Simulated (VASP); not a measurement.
# RbCl (Pm-3m) in VASP: further runs, part 2 of 2

VASP 6.6.1.

### Step 4. Band structure, AM05

File POSCAR:

```
RbCl
1.0
    3.9359705100      0.0000000000      0.0000000000
    0.0000000000      3.9359705100      0.0000000000
    0.0000000000      0.0000000000      3.9359705100
Rb Cl
1 1
Direct
    0.0000000000      0.0000000000      0.0000000000
    0.5000000000      0.5000000000      0.5000000000
```

File INCAR.step1:

```
SYSTEM = RbCl
  PREC = Accurate
  ENCUT = 520
  EDIFF = 1E-6
  ISMEAR = -1
  SIGMA = 0.05
  LREAL = .False.
  LASPH = .True.
  NELM = 60
  ALGO = Fast
  ISIF = 2
  LWAVE = .False.
  LCHARG = .True.
  GGA = AM
  NBANDS = 15
```

File KPOINTS.step1:

```
Automatic mesh
0
Gamma
  7 7 7
  0 0 0
```

File INCAR.step2:

```
SYSTEM = RbCl
  PREC = Accurate
  ENCUT = 520
  EDIFF = 1E-6
  ISMEAR = 0
  SIGMA = 0.05
  LREAL = .False.
  LASPH = .True.
  NELM = 60
  ALGO = Fast
  ISIF = 2
  LWAVE = .False.
  LCHARG = .False.
  GGA = AM
  NBANDS = 15
  ICHARG = 11
```

File KPOINTS.step2:

```
path GXMGRX,MR
20
line-mode
reciprocal
 0.0000000000  0.0000000000  0.0000000000  G
 0.0000000000  0.5000000000  0.0000000000  X

 0.0000000000  0.5000000000  0.0000000000  X
 0.5000000000  0.5000000000  0.0000000000  M

 0.5000000000  0.5000000000  0.0000000000  M
 0.0000000000  0.0000000000  0.0000000000  G

 0.0000000000  0.0000000000  0.0000000000  G
 0.5000000000  0.5000000000  0.5000000000  R

 0.5000000000  0.5000000000  0.5000000000  R
 0.0000000000  0.5000000000  0.0000000000  X

 0.5000000000  0.5000000000  0.0000000000  M
 0.5000000000  0.5000000000  0.5000000000  R
```

On the command line:

```console
$ cat potpaw_PBE.64/Rb_sv/POTCAR potpaw_PBE.64/Cl/POTCAR > POTCAR
$ cp INCAR.step1 INCAR
$ cp KPOINTS.step1 KPOINTS
$ mpirun -np 1 vasp_std > vasp.out
$ cp INCAR.step2 INCAR
$ cp KPOINTS.step2 KPOINTS
$ mpirun -np 1 vasp_std > vasp.out
```

Run time: 39 s. Hardware: 1 thread of Intel Xeon 6975P-C (Granite Rapids), shared host; peak memory 0.23 GiB.

Results (log left out):

* Band gap on the k mesh: 4.97 eV, indirect (least direct gap 5.04 eV)
* Band gap along the path: 4.95 eV, indirect (least direct gap 5.04 eV)

Levels at the corners of the path, in eV from the valence-band top:
```csv
point,band 4,band 5,band 6,band 7,band 8,band 9,band 10,band 11,band 12,band 13
Γ,-8.48,-8.48,-0.09,-0.09,-0.09,4.95,6.23,6.23,10.96,10.96
X,-8.41,-8.41,-1.53,-0.20,-0.20,7.57,8.13,8.32,9.83,10.65
X,-8.41,-8.41,-1.53,-0.20,-0.20,7.57,8.13,8.32,9.83,10.65
M,-8.93,-8.37,-0.84,-0.84,0.00,6.19,6.91,8.84,8.84,11.83
M,-8.93,-8.37,-0.84,-0.84,0.00,6.19,6.91,8.84,8.84,11.83
Γ,-8.48,-8.48,-0.09,-0.09,-0.09,4.95,6.23,6.23,10.96,10.96
Γ,-8.48,-8.48,-0.09,-0.09,-0.09,4.95,6.23,6.23,10.96,10.96
R,-8.80,-8.80,-1.23,-1.23,-1.23,9.67,9.67,9.67,9.72,9.72
R,-8.80,-8.80,-1.23,-1.23,-1.23,9.67,9.67,9.67,9.72,9.72
X,-8.41,-8.41,-1.53,-0.20,-0.20,7.57,8.13,8.32,9.83,10.65
M,-8.93,-8.37,-0.84,-0.84,0.00,6.19,6.91,8.84,8.84,11.83
R,-8.80,-8.80,-1.23,-1.23,-1.23,9.67,9.67,9.67,9.72,9.72
```

Caveat: the log is that of the step along the path at fixed density, whose energy, stress, charges and moments have no meaning; the PAW data sets were made with another functional, which shifts forces and pressure a little. Expect the measured gap to be larger: semilocal functionals such as AM05 lack the derivative discontinuity.

### Step 5. Band structure, PW91

POSCAR is that of step 4.

INCAR.step1: that of step 4 with these lines changed.

```diff
@@ -13,3 +13,3 @@
   LCHARG = .True.
-  GGA = AM
+  GGA = 91
   NBANDS = 15
```

KPOINTS.step1 is that of step 4.

INCAR.step2: that of step 4 with these lines changed.

```diff
@@ -13,3 +13,3 @@
   LCHARG = .False.
-  GGA = AM
+  GGA = 91
   NBANDS = 15
```

KPOINTS.step2 is that of step 4.

Potentials or basis: VASP PAW PBE potentials, release 64 (Rb_sv, Cl).

On the command line:

```console
$ cat potpaw_PBE.64/Rb_sv/POTCAR potpaw_PBE.64/Cl/POTCAR > POTCAR
$ cp INCAR.step1 INCAR
$ cp KPOINTS.step1 KPOINTS
$ mpirun -np 1 vasp_std > vasp.out
$ cp INCAR.step2 INCAR
$ cp KPOINTS.step2 KPOINTS
$ mpirun -np 1 vasp_std > vasp.out
```

OUTCAR:

```text
SYSTEM = RbCl
   PREC = Accurate
   ENCUT = 520
   EDIFF = 1E-6
   ISMEAR = 0
   LREAL = .False.
   LASPH = .True.
   NELM = 60
   ISIF = 2
   GGA = 91
   ICHARG = 11

 ion  position               nearest neighbor table
   1  0.000  0.000  0.000-   2 3.41   2 3.41   2 3.41   2 3.41   2 3.41   2 3.41   2 3.41   2 3.41

   2  0.500  0.500  0.500-   1 3.41   1 3.41   1 3.41   1 3.41   1 3.41   1 3.41   1 3.41   1 3.41

  LATTYP: Found a simple cubic cell.
 ALAT       =     3.9359705100

  Lattice vectors:
[... 613 lines left out ...]

  FORCE on cell =-STRESS in cart. coord.  units (eV):
  Direction    XX          YY          ZZ          XY          YZ          ZX
  --------------------------------------------------------------------------------------
  -------------------------------------------------------------------------------------
  Total        0.2473714      0.2473714      0.2473714     -0.0000000      0.0000000      0.0000000
  in kB        6.4998693      6.4998693      6.4998693     -0.0000000      0.0000000      0.0000000
  external PRESSURE =       6.4998693 kB  Pullay stress =       0.0000000 kB

 VOLUME and BASIS-vectors are now :
 -----------------------------------------------------------------------------
  energy-cutoff  :      520.00
  volume of cell :       60.98
      direct lattice vectors                 reciprocal lattice vectors
     3.935970510  0.000000000  0.000000000     0.254066944  0.000000000  0.000000000
     0.000000000  3.935970510  0.000000000     0.000000000  0.254066944  0.000000000
     0.000000000  0.000000000  3.935970510     0.000000000  0.000000000  0.254066944

 POSITION                                       TOTAL-FORCE (eV/Angst)
 -----------------------------------------------------------------------------------
      0.00000      0.00000      0.00000         0.000000      0.000000      0.000000
      1.96799      1.96799      1.96799         0.000000      0.000000      0.000000
 -----------------------------------------------------------------------------------
    total drift:                                0.000000      0.000000     -0.000000

  FREE ENERGIE OF THE ION-ELECTRON SYSTEM (eV)
  ---------------------------------------------------
  free  energy   TOTEN  =        -6.5962856165 eV

  energy  without entropy=       -6.5962856165  energy(sigma->0) =       -6.59628562
```

Wall time 38 s (1 thread of Intel Xeon 6975P-C (Granite Rapids), shared host); peak memory 0.23 GiB.

What came out:

- Band gap on the k mesh: 5.00 eV, indirect (least direct gap 5.07 eV)
- Band gap along the path: 4.98 eV, indirect (least direct gap 5.07 eV)

Levels at the corners of the path, in eV from the valence-band top:
| point | band 4 | band 5 | band 6 | band 7 | band 8 | band 9 | band 10 | band 11 | band 12 | band 13 |
| --- | --- | --- | --- | --- | --- | --- | --- | --- | --- | --- |
| Γ | -8.45 | -8.45 | -0.09 | -0.09 | -0.09 | 4.98 | 6.25 | 6.25 | 10.97 | 10.97 |
| X | -8.38 | -8.38 | -1.52 | -0.20 | -0.20 | 7.59 | 8.15 | 8.35 | 9.85 | 10.67 |
| X | -8.38 | -8.38 | -1.52 | -0.20 | -0.20 | 7.59 | 8.15 | 8.35 | 9.85 | 10.67 |
| M | -8.90 | -8.34 | -0.83 | -0.83 | 0.00 | 6.22 | 6.93 | 8.86 | 8.86 | 11.85 |
| M | -8.90 | -8.34 | -0.83 | -0.83 | 0.00 | 6.22 | 6.93 | 8.86 | 8.86 | 11.85 |
| Γ | -8.45 | -8.45 | -0.09 | -0.09 | -0.09 | 4.98 | 6.25 | 6.25 | 10.97 | 10.97 |
| Γ | -8.45 | -8.45 | -0.09 | -0.09 | -0.09 | 4.98 | 6.25 | 6.25 | 10.97 | 10.97 |
| R | -8.78 | -8.78 | -1.22 | -1.22 | -1.22 | 9.70 | 9.70 | 9.70 | 9.73 | 9.73 |
| R | -8.78 | -8.78 | -1.22 | -1.22 | -1.22 | 9.70 | 9.70 | 9.70 | 9.73 | 9.73 |
| X | -8.38 | -8.38 | -1.52 | -0.20 | -0.20 | 7.59 | 8.15 | 8.35 | 9.85 | 10.67 |
| M | -8.90 | -8.34 | -0.83 | -0.83 | 0.00 | 6.22 | 6.93 | 8.86 | 8.86 | 11.85 |
| R | -8.78 | -8.78 | -1.22 | -1.22 | -1.22 | 9.70 | 9.70 | 9.70 | 9.73 | 9.73 |

Caveat: the log is that of the step along the path at fixed density, whose energy, stress, charges and moments have no meaning; the PAW data sets were made with another functional, which shifts forces and pressure a little.

### Step 6. Band structure, r2SCAN

File INCAR:

```
SYSTEM = RbCl
  PREC = Accurate
  ENCUT = 520
  EDIFF = 1E-6
  ISMEAR = -1
  SIGMA = 0.05
  LREAL = .False.
  LASPH = .True.
  NELM = 60
  ALGO = Normal
  ISIF = 2
  LWAVE = .False.
  LCHARG = .False.
  METAGGA = R2SCAN
  LMIXTAU = .True.
  NBANDS = 15
```

File KPOINTS:

```
Automatic mesh
0
Gamma
  7 7 7
  0 0 0
```

POSCAR is that of step 5.

File KPOINTS_OPT:

```
path GXMGRX,MR
20
line-mode
reciprocal
 0.0000000000  0.0000000000  0.0000000000  G
 0.0000000000  0.5000000000  0.0000000000  X

 0.0000000000  0.5000000000  0.0000000000  X
 0.5000000000  0.5000000000  0.0000000000  M

 0.5000000000  0.5000000000  0.0000000000  M
 0.0000000000  0.0000000000  0.0000000000  G

 0.0000000000  0.0000000000  0.0000000000  G
 0.5000000000  0.5000000000  0.5000000000  R

 0.5000000000  0.5000000000  0.5000000000  R
 0.0000000000  0.5000000000  0.0000000000  X

 0.5000000000  0.5000000000  0.0000000000  M
 0.5000000000  0.5000000000  0.5000000000  R
```

Potentials or basis: VASP PAW PBE potentials, release 64 (Rb_sv, Cl).

On the command line:

```console
$ cat potpaw_PBE.64/Rb_sv/POTCAR potpaw_PBE.64/Cl/POTCAR > POTCAR
$ mpirun -np 1 vasp_std > vasp.out
```

OUTCAR:

```text
SYSTEM = RbCl
   PREC = Accurate
   ENCUT = 520
   EDIFF = 1E-6
   ISMEAR = -1
   LREAL = .False.
   LASPH = .True.
   NELM = 60
   ISIF = 2
   METAGGA = R2SCAN

 ion  position               nearest neighbor table
   1  0.000  0.000  0.000-   2 3.41   2 3.41   2 3.41   2 3.41   2 3.41   2 3.41   2 3.41   2 3.41

   2  0.500  0.500  0.500-   1 3.41   1 3.41   1 3.41   1 3.41   1 3.41   1 3.41   1 3.41   1 3.41

  LATTYP: Found a simple cubic cell.
 ALAT       =     3.9359705100

  Lattice vectors:

 A1 = (   3.9359705100,   0.0000000000,   0.0000000000)
 A2 = (   0.0000000000,   3.9359705100,   0.0000000000)
 A3 = (   0.0000000000,   0.0000000000,   3.9359705100)

Analysis of symmetry for initial positions (statically):
=====================================================================
 Subroutine PRICEL returns:
 Original cell was already a primitive cell.

 Routine SETGRP: Setting up the symmetry group for a
 simple cubic supercell.

 Subroutine GETGRP returns: Found 48 space group operations
 (whereof 48 operations were pure point group operations)
 out of a pool of 48 trial point group operations.

[... 172 lines left out ...]
      6      -1.2387      2.00000
      7      -1.2387      2.00000
      8      -1.2387      2.00000
      9       4.6061      0.00000
     10       5.6524      0.00000
     11       5.6524      0.00000
     12      10.6598      0.00000
     13      10.6598      0.00000
     14      10.6598      0.00000
[... 329 lines left out ...]
      2     -13.7958      2.00000
      3     -10.1408      2.00000
      4     -10.1316      2.00000
      5     -10.1316      2.00000
      6      -2.3075      2.00000
      7      -2.3075      2.00000
      8      -2.2414      2.00000
      9       8.4425      0.00000
     10       8.9187      0.00000
     11       8.9187      0.00000
     12       9.5627      0.00000
     13       9.5678      0.00000
     14       9.5678      0.00000
     15      13.1982      0.00000

------------------------ aborting loop because EDIFF is reached ----------------------------------------

  FORCE on cell =-STRESS in cart. coord.  units (eV):
  Direction    XX          YY          ZZ          XY          YZ          ZX
  --------------------------------------------------------------------------------------
  -------------------------------------------------------------------------------------
  Total       -0.0222295     -0.0222295     -0.0222295      0.0000000      0.0000000     -0.0000000
  in kB       -0.5840970     -0.5840970     -0.5840970      0.0000000      0.0000000     -0.0000000
  external PRESSURE =      -0.5840970 kB  Pullay stress =       0.0000000 kB

 VOLUME and BASIS-vectors are now :
 -----------------------------------------------------------------------------
  energy-cutoff  :      520.00
  volume of cell :       60.98
      direct lattice vectors                 reciprocal lattice vectors
     3.935970510  0.000000000  0.000000000     0.254066944  0.000000000  0.000000000
     0.000000000  3.935970510  0.000000000     0.000000000  0.254066944  0.000000000
     0.000000000  0.000000000  3.935970510     0.000000000  0.000000000  0.254066944

 POSITION                                       TOTAL-FORCE (eV/Angst)
 -----------------------------------------------------------------------------------
      0.00000      0.00000      0.00000         0.000000      0.000000      0.000000
      1.96799      1.96799      1.96799         0.000000      0.000000      0.000000
 -----------------------------------------------------------------------------------
    total drift:                                0.000000      0.000000     -0.000000

  FREE ENERGIE OF THE ION-ELECTRON SYSTEM (eV)
  ---------------------------------------------------
  free  energy   TOTEN  =       -24.3431406409 eV

  energy  without entropy=      -24.3431406409  energy(sigma->0) =      -24.34314064
```

stdout:

```text
POSCAR found type information on POSCAR RbCl
 POSCAR found :  2 types and       2 ions
 scaLAPACK will be used
 -----------------------------------------------------------------------------
|                                                                             |
|                                                                             |
|     You enforced a specific xc type in the INCAR file but a different       |
|     I HOPE YOU KNOW WHAT YOU ARE DOING!                                     |
|                                                                             |
 -----------------------------------------------------------------------------

 LDA part: xc-table for (None), standard interpolation
 POSCAR, INCAR and KPOINTS ok, starting setup
 FFT: planning ... GRIDC
 FFT: planning ... GRID_SOFT
 FFT: planning ... GRID
 WAVECAR not read
 entering main loop
 Start KPOINTS_OPT (optional k-point list driver)
k-point batch [1-20\120]
k-point batch [21-40\120]
k-point batch [41-60\120]
k-point batch [61-80\120]
k-point batch [81-100\120]
k-point batch [101-120\120]
```

Wall time 2 min (1 thread of Intel Xeon 6975P-C (Granite Rapids), shared host); peak memory 0.18 GiB.

What came out:

```
Free energy             : -24.3431 eV
Pressure                : -0.1 GPa
Band gap on the k mesh  : 5.77 eV, indirect (least direct gap 5.84 eV)
Band gap along the path : 5.75 eV, indirect (least direct gap 5.84 eV)
```

Levels at the corners of the path, in eV from the valence-band top:
| point | band 5 | band 6 | band 7 | band 8 | band 9 | band 10 | band 11 | band 12 |
| --- | --- | --- | --- | --- | --- | --- | --- | --- |
| Γ | -8.68 | -0.09 | -0.09 | -0.09 | 5.75 | 6.80 | 6.80 | 11.81 |
| X | -8.61 | -1.50 | -0.20 | -0.20 | 8.17 | 8.90 | 9.09 | 10.51 |
| X | -8.61 | -1.50 | -0.20 | -0.20 | 8.17 | 8.90 | 9.09 | 10.51 |
| M | -8.56 | -0.85 | -0.85 | 0.00 | 6.86 | 7.65 | 9.60 | 9.60 |
| M | -8.56 | -0.85 | -0.85 | 0.00 | 6.86 | 7.65 | 9.60 | 9.60 |
| Γ | -8.68 | -0.09 | -0.09 | -0.09 | 5.75 | 6.80 | 6.80 | 11.81 |
| Γ | -8.68 | -0.09 | -0.09 | -0.09 | 5.75 | 6.80 | 6.80 | 11.81 |
| R | -9.00 | -1.22 | -1.22 | -1.22 | 10.40 | 10.40 | 10.40 | 10.56 |
| R | -9.00 | -1.22 | -1.22 | -1.22 | 10.40 | 10.40 | 10.40 | 10.56 |
| X | -8.61 | -1.50 | -0.20 | -0.20 | 8.17 | 8.90 | 9.09 | 10.51 |
| M | -8.56 | -0.85 | -0.85 | 0.00 | 6.86 | 7.65 | 9.60 | 9.60 |
| R | -9.00 | -1.22 | -1.22 | -1.22 | 10.40 | 10.40 | 10.40 | 10.56 |

Caveat: the PAW data sets were made with another functional, which shifts forces and pressure a little. r2SCAN opens gaps a little over a GGA but as a rule still falls short of measured ones.

### Step 7. For comparison

An earlier run on the cell as given: functional PBE; potentials or basis VASP PAW PBE potentials, release 64 (Rb_sv, Cl); cutoff 520 eV; k mesh 7 × 7 × 7; occupations fermi-dirac, width 0.05 eV; no spin polarisation.

- Pressure: 0.9 GPa
- Band gap on the k mesh: 4.99 eV, indirect (least direct gap 5.06 eV)

### Step 8. Summary

```csv
task,level,gap on the mesh (eV),pressure (GPa)
band structure,revPBE,5.25,-
band structure,BLYP,5.05,-
band structure,AM05,4.97,-
band structure,PW91,5.00,-
band structure,r2SCAN,5.77,-0.1
single point,PBE,4.99,0.9
```

Alike in all rows: potentials or basis VASP PAW PBE potentials, release 64 (Rb_sv, Cl); no spin polarisation; cell as given; k mesh 7 × 7 × 7; cutoff (eV) 520; smearing fermi-dirac 0.05 eV.

On the cell as given the gap runs from 4.95 eV (AM05) to 5.75 eV (r2SCAN).

Caveats: the PAW data sets were made with another functional, which shifts forces and pressure a little (some runs); an odd mesh through Γ misses points on the zone boundary, where band edges often lie (some runs).

Total energies depend on the potentials used, so only differences within one code and one set of settings carry meaning.
